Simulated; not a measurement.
**LiGaSi₂O₆ — Ga-71 nuclear quadrupole resonance**

Cell: a Materials Project structure (computed, not necessarily an observed phase).

```cif
data_LiGaSi2O6
_symmetry_space_group_name_H-M 'C2/c'
_symmetry_Int_Tables_number 15
_cell_length_a 9.7376
_cell_length_b 8.7101
_cell_length_c 5.3400
_cell_angle_alpha 90.000
_cell_angle_beta 110.820
_cell_angle_gamma 90.000
loop_
_atom_site_label
_atom_site_type_symbol
_atom_site_symmetry_multiplicity
_atom_site_Wyckoff_symbol
_atom_site_fract_x
_atom_site_fract_y
_atom_site_fract_z
Li Li 4 e 0.5000 0.2415 0.7500
Ga Ga 4 e 0.5000 0.6014 0.7500
Si Si 8 f 0.2965 0.9094 0.7624
O9 O 8 f 0.6446 0.0005 0.9486
O13 O 8 f 0.1139 0.0844 0.1440
O14 O 8 f 0.6325 0.2598 0.1715
```

One atom of each set is listed; the run and its k-mesh use a cell of 20 atoms with edges of 6.53, 6.53, 5.34 Å.

Method: Kohn–Sham DFT, r2SCAN, plane waves and PAW, scalar-relativistic, 500 eV cutoff, Γ-centred 4×4×5 k-points, Fermi–Dirac smearing 0.02 eV.

Ga-71: I = 3/2, Q = 107.0 mb (year-2017 value). Static lattice, zero field.

(1) At which frequencies do the Ga-71 NQR lines lie?

(2) And for ⁶⁹Ga (I = 3/2, Q = 171.0 mb) on Ga?

Answers

(1) For I = 3/2 there is one line, ν = (|C_Q|/2)(1 + η²/3)^½.

```tsv
site	atoms	V_zz (10²¹ V/m²)	C_Q (MHz)	η	line frequencies (MHz)
Ga	2	1.61	4.15	0.59	2.19
```

(2) C_Q scales with Q to 6.64 MHz, with lines at 3.50 MHz.

At this cell the r2SCAN pressure is -7 GPa, so with r2SCAN the cell would shrink if it were relaxed. The entry's cell may itself be off. The largest force is 0.3 eV/Å, so the atoms aren't at the calculated equilibrium and relaxing them would move these values.

Timing: the run behind this (20 atoms in its input) took 55 s of wall time on one thread of Intel Xeon 6975P-C (Granite Rapids). Command: `dft run input.yaml --threads 1 --pin off --max-ram 2560MiB --backend cpu --events-out ev --progress --plain --runs-dir out`. The host was shared with other jobs. The program was a development build.
